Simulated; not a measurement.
The system is FeO (Wuestite).

```
CELL_PARAMETERS angstrom
0.00000 2.15540 2.15540
2.15540 0.00000 2.15540
2.15540 2.15540 0.00000
ATOMIC_POSITIONS crystal
Fe 0.00000 0.00000 0.00000
O 0.50000 0.50000 0.50000
```

Base run:

```yaml
Program: an electronic-structure code
Functional: PBE
Potentials_or_basis: built-in PAW
Cutoff: "420 eV (not typed: the program's choice for these potentials)"
k_mesh: 9 × 9 × 9
Occupations: fermi-dirac, width 0.05 eV
Spin: collinear spin, ferromagnetic start
Starting_moments: "[6.0, 0.0] μB"
Fixed_moment: 6 μB
```

Its results: pressure 55.3 GPa; site moments Fe +4.23; O +0.88 μB.

Q: After a change of settings the same cell gave: pressure -22.9 GPa; site moments Fe +0.75; O +0.02 μB. Which change was it?
A. fixed moment from 6 μB to 3 μB; moments at the start from [6.0, 0.0] to [3.0, 0.0]
B. fixed moment from 6 μB to 2.2 μB; moments at the start from [6.0, 0.0] to [2.2, 0.0]
C. fixed moment from 6 μB to 0.8 μB; moments at the start from [6.0, 0.0] to [0.8, 0.0]
D. fixed moment from 6 μB to 3.8 μB; moments at the start from [6.0, 0.0] to [3.8, 0.0]

A: C.

Caveats: the total moment is fixed, so each spin has its own Fermi level; a cell with one magnetic atom can't hold antiferromagnetic order, which such compounds often take; the thresholds are loose for stress; the pressure on the cell as given is tens of GPa (some runs).

Run times: 7 timed runs behind this (PBE single point; inputs of 2 atoms) took 1.1 to 1.4 s of wall time each (median 1.2 s), on 2 threads of Arm Neoverse V2. Launch command: `dft run input.yaml --threads 2 --pin off --max-ram 5632MiB --backend cpu --events-out ev --progress --plain --runs-dir out`. The hosts were shared with other jobs. The program was a development build.
